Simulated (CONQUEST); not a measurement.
Crystal: Au.

```
CELL_PARAMETERS angstrom
2.87792 0.00000 0.00000
0.00000 2.87792 0.00000
0.00000 0.00000 4.07000
ATOMIC_POSITIONS crystal
Au 0.00000 0.00000 0.00000
Au 0.50000 0.50000 0.50000
```

Base run:

| Property | Result |
| --- | --- |
| Program | CONQUEST 1.3 |
| Functional | PBE |
| Potentials or basis | PseudoDojo NC PBE, DZP, grid cutoff 120 Ha |
| k mesh | 9 × 9 × 7 |
| Occupations | fermi-dirac, width 0.05 eV |
| Spin | no spin polarisation |

Its results: band gap on the k mesh none (metal or under the smearing width); pressure 11.5 GPa.

Task: After a change of settings the same cell gave: band gap on the k mesh none (metal or under the smearing width); pressure 35.7 GPa. Which change was it?
A. potentials or basis from PseudoDojo NC PBE, DZP, grid cutoff 120 Ha to PseudoDojo NC PBE, DZ, grid cutoff 120 Ha
B. potentials or basis from PseudoDojo NC PBE, DZP, grid cutoff 120 Ha to PseudoDojo NC PBE, SZP, grid cutoff 120 Ha
C. potentials or basis from PseudoDojo NC PBE, DZP, grid cutoff 120 Ha to PseudoDojo NC PBE, SZ, grid cutoff 120 Ha

Result: C.

Caveats: the box holds several primitive cells, so bands are folded and the points are those of the box's own zone; the basis of atomic orbitals isn't converged, which shifts pressures, moduli and gaps; the run breaks the cell's symmetry a little; the atomic basis is small (some runs); the pressure on the cell as given is tens of GPa (some runs).

Timing: 4 timed runs behind this (PBE single point) needed 9.8 s to 1.7 min of wall time each, on one thread of AMD EPYC 9R45 (Zen 5) or Intel Xeon Platinum 8259CL (Skylake/Cascade Lake). Launch command: `Conquest`. The hosts were shared with other jobs.
